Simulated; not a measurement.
SnO2: a vibration from a frozen displacement

These are results of an electronic-structure code, DFT PBE, scalar-relativistic, plane waves, PAW, not measurements. The runs took a 420 eV cutoff, a Γ-centred 6×6×8 mesh and Gaussian smearing (0.05 eV). No spin polarisation. Energies are free energies at this smearing, counted from the undisturbed cell; pressure is positive in compression.

The undisturbed cell (relaxed at this level):

```yaml
crystal:
  lattice:
    - [4.82770, 0.00000, 0.00000]
    - [0.00000, 4.82770, 0.00000]
    - [0.00000, 0.00000, 3.23799]
  atoms:
    - { symbol: Sn, position: [0.00000, 0.00000, 0.00000] }
    - { symbol: Sn, position: [0.50000, 0.50000, 0.50000] }
    - { symbol: O, position: [0.30661, 0.30661, 0.00000] }
    - { symbol: O, position: [0.19339, 0.80661, 0.50000] }
    - { symbol: O, position: [0.69339, 0.69339, 0.00000] }
    - { symbol: O, position: [0.80661, 0.19339, 0.50000] }
```

Atom 1 (Sn) is moved by x along the Cartesian unit vector (0.000, 0.000, -1.000); the cell and all other atoms stay fixed. The cell's volume is 75.47 Å³; the moved atoms weigh 118.710 u together and the others 182.706 u. Some rows repeat others by symmetry and weren't run.

| x (Å) | ΔE (meV/cell) | total force on the moved atoms along the move (eV/Å) | pressure (GPa) |
| --- | --- | --- | --- |
| -0.1000 | 86.70 | 1.7536 | 0.7154 |
| -0.0875 | 66.20 | 1.5264 | 0.5475 |
| -0.0750 | 48.53 | 1.3024 | 0.4023 |
| -0.0625 | 33.63 | 1.0811 | 0.2795 |
| -0.0500 | 21.49 | 0.8621 | 0.1792 |
| -0.0375 | 12.07 | 0.6450 | 0.1013 |
| -0.0250 | 5.36 | 0.4292 | 0.0456 |
| -0.0125 | 1.34 | 0.2144 | 0.0123 |
| 0.0000 | 0.00 | 0.0000 | 0.0011 |
| 0.0125 | 1.34 | -0.2144 | 0.0123 |
| 0.0250 | 5.36 | -0.4292 | 0.0456 |
| 0.0375 | 12.07 | -0.6450 | 0.1013 |
| 0.0500 | 21.49 | -0.8621 | 0.1792 |
| 0.0625 | 33.63 | -1.0811 | 0.2795 |
| 0.0750 | 48.53 | -1.3024 | 0.4023 |
| 0.0875 | 66.20 | -1.5264 | 0.5475 |
| 0.1000 | 86.70 | -1.7536 | 0.7154 |

**Question.** What frequency belongs to this motion?

**Answer.** The force constant is k = −dF/dx = 17.152 eV/Å², from the parabola through x = -0.0125, 0 and 0.0125. In every cell the moved atoms swing against the rest, so the mass is μ = m₁m₂/(m₁ + m₂) = 71.957 u, and ν̃ = 521.5 cm⁻¹ × √(|k|/μ) = 255 cm⁻¹. The pattern needn't be a normal mode: ν̃² is then a weighted mean of the squared nonzero frequencies at the zone centre of this cell, taken without macroscopic field, so it lies between the lowest and the highest of them.

**Question.** How far does the harmonic law reach?

**Answer.** At x = -0.100 Å, kx²/2 = 85.76 meV against the computed 86.70 meV (+1.1 %): the well is still close to harmonic there.

**Question.** The pressure changes with x². What does that say about the frequency under compression?

**Answer.** With E = k(V)x²/2, k ∝ V^(−2γ) and x scaling with the cell as V^(1/3), P − P0 = −∂E/∂V = (2γ − 2/3) ΔE/V. At x = 0.0250 Å, V(P − P0) = 75.47 × 0.04452 / 160.2 eV = 20.97 meV and ΔE = 5.36 meV, so γ = 1/3 + V(P − P0)/(2ΔE) = 2.29. This is the Grüneisen parameter of the motion under uniform scaling of the cell: shrinking the cell evenly by 1 % in volume raises the frequency by about 2.29 %.

Cost: 9 runs of about 2.4 core-minutes in all, on Arm Neoverse V1 (shared hosts).